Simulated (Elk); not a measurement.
A run of Elk 11.2.3 (patched build):

Contents of elk.in:

```
tasks
  0
  21

xctype
  22

rgkmax
  8.0

gmaxvr
  14.0

lmaxapw
  10

lmaxo
  10

nrmtscf
  1.5

nempty
  8

epspot
  1e-06

epsengy
  1e-05

maxscl
  120

stype
  3

swidth
  0.001837466

tforce
  .true.

plot1d
  5 80
  0.0 0.0 0.0
  -0.5 -0.5 0.0
  -0.5247847702 -0.5247847702 0.3275098836
  -0.5 -0.5 0.5
  -0.6335075857 -0.3664924143 0.5

sppath
  './'

avec
  4.42545512495 -3.23388831707 0.00000000000
  4.42545512495 3.23388831707 0.00000000000
  -1.60631903507 0.00000000000 9.55798793011

atoms
  2
  'Cu.in'
  2
  0.5000000000 0.0000000000 0.5000000000   0.000 0.000 0.000
  0.0000000000 0.5000000000 0.0000000000   0.000 0.000 0.000
  'O.in'
  2
  0.4184000000 0.5816000000 0.7500000000   0.000 0.000 0.000
  0.5816000000 0.4184000000 0.2500000000   0.000 0.000 0.000

ngridk
  10 10 5
```

Contents of Cu.in:

```
 'Cu'                                       : spsymb
 'copper'                                   : spname
  -29.0000                                  : spzn
   115837.2717                              : spmass
  0.371391E-06    1.9600    42.9740    500    : rminsp, rmt, rmaxsp, nrmt
  10                                        : nstsp
   1   0   1   2.00000  T                   : nsp, lsp, ksp, occsp, spcore
   2   0   1   2.00000  T
   2   1   1   2.00000  T
   2   1   2   4.00000  T
   3   0   1   2.00000  T
   3   1   1   2.00000  F
   3   1   2   4.00000  F
   3   2   2   4.00000  F
   3   2   3   6.00000  F
   4   0   1   1.00000  F
   1                                        : apword
    0.1500   0  F                           : apwe0, apwdm, apwve
   0                                        : nlx
   5                                        : nlorb
   0   2                                    : lorbl, lorbord
    0.1500   0  F                           : lorbe0, lorbdm, lorbve
    0.1500   1  F
   1   2                                    : lorbl, lorbord
    0.1500   0  F                           : lorbe0, lorbdm, lorbve
    0.1500   1  F
   2   2                                    : lorbl, lorbord
    0.1500   0  F                           : lorbe0, lorbdm, lorbve
    0.1500   1  F
   1   2                                    : lorbl, lorbord
    0.1500   0  F                           : lorbe0, lorbdm, lorbve
   -2.6152   0  T
   2   2                                    : lorbl, lorbord
    0.1500   0  F                           : lorbe0, lorbdm, lorbve
   -0.1918   0  T
```

Contents of O.in:

```
 'O'                                        : spsymb
 'oxygen'                                   : spname
  -8.00000                                  : spzn
   29165.12205                              : spmass
  0.707107E-06    1.4700    30.4661    300    : rminsp, rmt, rmaxsp, nrmt
   4                                        : nstsp
   1   0   1   2.00000  T                   : nsp, lsp, ksp, occsp, spcore
   2   0   1   2.00000  F
   2   1   1   2.00000  F
   2   1   2   2.00000  F
   1                                        : apword
    0.1500   0  F                           : apwe0, apwdm, apwve
   0                                        : nlx
   3                                        : nlorb
   0   2                                    : lorbl, lorbord
    0.1500   0  F                           : lorbe0, lorbdm, lorbve
    0.1500   1  F
   1   2                                    : lorbl, lorbord
    0.1500   0  F                           : lorbe0, lorbdm, lorbve
    0.1500   1  F
   0   2                                    : lorbl, lorbord
    0.1500   0  F                           : lorbe0, lorbdm, lorbve
   -0.8727   0  T
```

Potentials or basis: APW+lo.

Run with:

```console
$ OMP_NUM_THREADS=4 elk
```

Hardware: 4 threads of Arm Neoverse V2, on a shared host.

Q: How long does it take, and how much memory?

A: Wall time 3 min on 4 threads of Arm Neoverse V2, with other jobs on the host, peak memory 0.33 GiB. Counts: scf iterations 19, k points 141, basis 519.
